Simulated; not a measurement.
## YP: how the free axis answers a strain

YP, Fm-3m, a = 5.603 Å. The structure is a COD entry; whether it is the stable form wasn't checked. The program: PBEsol, PAW, 420 eV, Γ-centred 10×10×8 mesh on 4 atoms, Gaussian smearing 0.10 eV; no spin polarisation. Series: biaxial strain in the a-b plane, c and atoms relaxed; x is the strain in per cent. The axes a, b, c are those of the computed cell (3.962, 3.962, 5.603 Å), along [1 1 0], [-1 1 0], [0 0 1] of the cell named above. y is the change of c in per cent of 5.603 Å.

```
x (%) y (%)
 -6.0      ?
 -4.0   0.99
 -2.0   0.48
  0.0   0.00
  2.0  -0.50
  4.0  -0.97
  6.0  -1.42
```

**Question.** Fit y = c1 x + c2 x² to the other rows, say what c1 measures, and predict the missing y.

**Answer.** Least squares on the rows shown. y = −0.2438 x + 0.0009684 x². With no stress along c, c1 = −2C12/C11 = -0.244. At x = -6.0 the fit asked for gives 1.50 %. The run gave 1.50 %, the same to the digits shown.

Wall time of the runs with 4 atoms in the input, where recorded: PBEsol single point, 11 s; PBEsol cell relaxation (6 runs), 59 to 91 s each. They ran on one thread (processor not recorded). This isn't a like-for-like benchmark. The program was a development build.
